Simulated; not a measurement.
The system is CaC2.

```
Ca C
1.0
    -1.93430    1.93430    3.20211
     1.93430   -1.93430    3.20211
     1.93430    1.93430   -3.20211
Ca C
1 2
Direct
  0.00000 0.00000 0.00000
  0.40211 0.40211 0.00000
  0.59789 0.59789 0.00000
```

The cell comes from a database or a generator and needn't be the stable form of this composition.

Base run:

```yaml
Program: an electronic-structure code
Functional: r2SCAN0 form with a typed share of exact exchange
Potentials_or_basis: built-in PAW
Cutoff: "500 eV (not typed: the program's choice for these potentials)"
k_mesh: 6 × 6 × 6
Occupations: fermi-dirac, width 0.05 eV
Spin: no spin polarisation
```

Its results: band gap on the k mesh 2.79 eV, indirect (least direct gap 3.91 eV); pressure -0.9 GPa; largest force 0.584 eV/Å.

Question: After a change of settings the same cell gave: band gap on the k mesh 1.66 eV, indirect (least direct gap 2.71 eV); pressure -0.4 GPa; largest force 0.141 eV/Å. Which change was it?
A. share of exact exchange from 0.15 to 0
B. share of exact exchange from 0.15 to 0.5
C. share of exact exchange from 0.15 to 0.35
D. share of exact exchange from 0.15 to 0.1

Answer: A.

Caveats: the PAW data sets come from PBE, with cores solved anew for the run's functional, which leaves a small shift of forces and pressure; the thresholds are loose for stress (some runs).

Cost: 6 timed runs behind this (inputs of 3 atoms) needed 1.6 to 34 s of wall time each (median 26 s), on 2 threads of Arm Neoverse V2. Of these: r2SCAN0 single point, 27 s. Launch command: `dft run input.yaml --threads 2 --pin off --max-ram 5632MiB --backend cpu --events-out ev --progress --plain --runs-dir out`. The hosts were shared, so the times are rough. The program was a development build.
